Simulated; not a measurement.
**Ge₃N₄ — quadrupolar parameters**

The cell is an entry of the Crystallography Open Database (COD), whose atoms a relaxation with PBE at fixed cell left in place.

Space group I-43d (No. 220); a = 6.8652 Å.

```csv
site,Wyckoff,site symmetry,x,y,z
Ge,12b,-4..,0.3750,0.5000,0.7500
N,16c,.3.,0.2776,0.2776,0.2776
```

One atom of each set is listed; the run and its k-mesh use a cell of 14 atoms with edges of 5.95, 5.95, 5.95 Å.

Method: Kohn–Sham DFT, PBE, plane waves and PAW, scalar-relativistic, 420 eV cutoff, Γ-centred 6×6×6 k-points, Fermi–Dirac smearing 0.02 eV.

C_Q = eQV_zz/h, which is 24.18 MHz for Q = 1 b and V_zz = 10²¹ V/m²; η = (V_xx − V_yy)/V_zz.

⁷³Ge: I = 9/2, Q = -196.0 mb; 14N: I = 1, Q = 20.44 mb. Q values from Pyykkö, Mol. Phys. 116, 1328 (2018).

Problem. What field gradients does the calculation give at each kind of site?

Solution. 

| site | atoms | first shell | V_zz (10²¹ V/m²) | η | C_Q (MHz) |
| --- | --- | --- | --- | --- | --- |
| Ge | 6 | 4 N at 1.86 Å | 0.11 | 0.00 | -0.499 |
| N | 8 | 3 Ge at 1.86 Å | -8.73 | 0.00 | -4.31 |

An axis of threefold or higher order runs through Ge and N, so V_zz lies along it and η is zero.

The relaxation (2 steps) took 14 s of wall time (51 s of CPU time) and 0.7 GiB at its peak, on 4 threads of Arm Neoverse V1 (aarch64; 8 cores open to the job, memory cap 8.0 GiB, no GPU), a shared host with a load of 0.5 a core.
